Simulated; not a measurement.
## What is wrong with this input? (HgTe)

The input below was meant for crystalline HgTe, with PBEsol, plane waves and PAW.

```yaml
crystal:
  lattice:
    - [4.6554375016, 0.0, 0.0]
    - [-2.3277187508, 4.0317271421, 0.0]
    - [0.0, 0.0, 10.42318864]
  atoms:
    - { symbol: Hg, position: [0.7359, 1.2746, 0.0] }
    - { symbol: Hg, position: [-1.5918, 2.7571, 6.9488] }
    - { symbol: Hg, position: [3.1837, 0.0, 3.4744] }
    - { symbol: Te, position: [1.1303, 1.9577, 5.2116] }
    - { symbol: Te, position: [-1.1974, 2.074, 1.7372] }
    - { symbol: Te, position: [2.3949, 0.0, 8.686] }
basis:
  ecutwfc: 420
kpoints:
  mp_grid: { grid: [6, 6, 2] }
hamiltonian:
  xc: pbesol
scf:
  occupations: { method: gaussian, width: 0.1 }
  max_iter: 72
output:
  forces: true
  stress: true
  eigenvalues: true
```

Command:

```bash
dft run input.yaml --threads 1 --pin off --max-ram 2560MiB --backend cpu --events-out ev --progress --plain --runs-dir out
```

The program printed (HF is the Harris–Foulkes energy, dr2 the density residual in eV):

```text
Pseudopotential: Hg, paw, valence charge 20, recommended cutoff 420 eV (normal)
Pseudopotential: Te, paw, valence charge 16, recommended cutoff 420 eV (normal)
Crystal: 6 atoms, lattice volume = 195.638 Å³
Basis set: ecut = 420 eV, 3809 PW (Γ), exchange–correlation on 64×64×144 points (8 copies of the dense FFT grid, shifted against one another)
Bands: 65, of which v1, the nominal top of the filled ones, is band 54 counted from 1 (53 counted from 0)
Symmetry: 1 space group operations
Space group: P1 (ITA 1), of the structure as read, at distance tolerance 5.8e-5 Å
k-points: 40 of 72 (time reversal used)
PAW frozen core: Hg, regenerated for the run's functional, and the local potential with it (the file was generated under x = pbe(κ = 0.804, μ = 0.2195), c = pbe(β = 0.0667))
PAW frozen core: Te, regenerated for the run's functional, and the local potential with it (the file was generated under x = pbe(κ = 0.804, μ = 0.2195), c = pbe(β = 0.0667))
Initial density: superposition of atomic densities, corrected by the library's trained network
SCF iter   1: HF=-61690.140496 eV  Δρ=5.27e-3  dr2=1.17e-1
SCF iter   2: HF=-61690.143093 eV  Δρ=4.68e-3  dr2=6.49e-2
SCF iter   3: HF=-61690.124591 eV  Δρ=1.12e-3  dr2=4.58e-3
SCF iter   4: HF=-61690.123643 eV  Δρ=2.59e-4  dr2=2.15e-4
SCF iter   5: HF=-61690.123635 eV  Δρ=9.73e-5  dr2=3.16e-5
SCF iter   6: HF=-61690.123811 eV  Δρ=2.66e-5  dr2=2.06e-6
SCF iter   7: HF=-61690.123811 eV  Δρ=9.16e-6  dr2=2.45e-7
SCF iter   8: F=-61690.123812 eV  HF=-61690.123812 eV  Δρ=3.23e-6  dr2=3.07e-8
SCF 1 converged in 8 iterations: F = -61690.123812 eV  dr2 = 3.07e-8
SCF converged after 8 iterations
Free energy (F): -61690.123812 eV
E sigma→0 (E₀):  -61690.115355 eV
Entropy (-TS):   -0.016913 eV (-2.819 meV/atom)
Fermi energy:    9.308762 eV
--- Forces (eV/Å), atoms counted from 1 ---
  atom   1  Hg     1.46858366    11.33523383     4.15384447
  atom   2  Hg    -1.96507785   -11.93843300    -0.43700299
  atom   3  Hg    -1.27614807     0.01896518    -4.42973760
  atom   4  Te    -0.16694758    -0.00399696     0.18666649
  atom   5  Te    48.16333289     8.90895702    13.02063357
  atom   6  Te   -46.22374423    -8.32073399   -12.49441924
--- Stress (GPa, compression-positive) ---
       74.016105      14.893204      22.686168
       14.893203      20.341994       7.075708
       22.686168       7.075708      18.207695
  P = ⅓ Tr σ = 37.5219 GPa (375.219 kbar)
```

Task: Which fault does the input hold?
A. Cartesian positions typed as fractional ones
B. Fixed occupations on a metal
C. An atom left out of the cell, with fixed occupations
D. Too few SCF iterations allowed
E. A Hubbard U on a shell that the atom lacks

Result: A. The positions, taken modulo the cell, no longer form the crystal. The cure is fractional positions.

The change to the input (which also takes the mesh and smearing and iteration limit of the reference run):

```diff
 crystal:
   atoms:
-    - { symbol: Hg, position: [0.7359, 1.2746, 0.0] }
-    - { symbol: Hg, position: [-1.5918, 2.7571, 6.9488] }
-    - { symbol: Hg, position: [3.1837, 0.0, 3.4744] }
-    - { symbol: Te, position: [1.1303, 1.9577, 5.2116] }
-    - { symbol: Te, position: [-1.1974, 2.074, 1.7372] }
-    - { symbol: Te, position: [2.3949, 0.0, 8.686] }
+    - { symbol: Hg, position: [0.31614153, 0.31614153, 0.0] }
+    - { symbol: Hg, position: [0.0, 0.68385847, 0.66666667] }
+    - { symbol: Hg, position: [0.68385847, 0.0, 0.33333333] }
+    - { symbol: Te, position: [0.48557095, 0.48557095, 0.5] }
+    - { symbol: Te, position: [0.0, 0.51442905, 0.16666667] }
+    - { symbol: Te, position: [0.51442905, 0.0, 0.83333333] }
 kpoints:
-  mp_grid: { grid: [6, 6, 2] }
+  mp_grid: { grid: [6, 6, 4] }
 scf:
-  occupations: { method: gaussian, width: 0.1 }
-  max_iter: 72
+  occupations: { method: gaussian, width: 0.02 }
```

The mended run converges, with a pressure of -1.70 GPa, a largest force of 0.032 eV/Å, a gap on the mesh of 0.61 eV. The faulty run's energy lay 3.16 eV per atom higher.

The mended run took 34 s on 1 thread of Intel(R) Xeon(R) Platinum 8259CL CPU @ 2.50GHz (Skylake/Cascade Lake), with other jobs on the host, peak memory 0.57 GiB.

This form isn't the usual stable structure of the compound.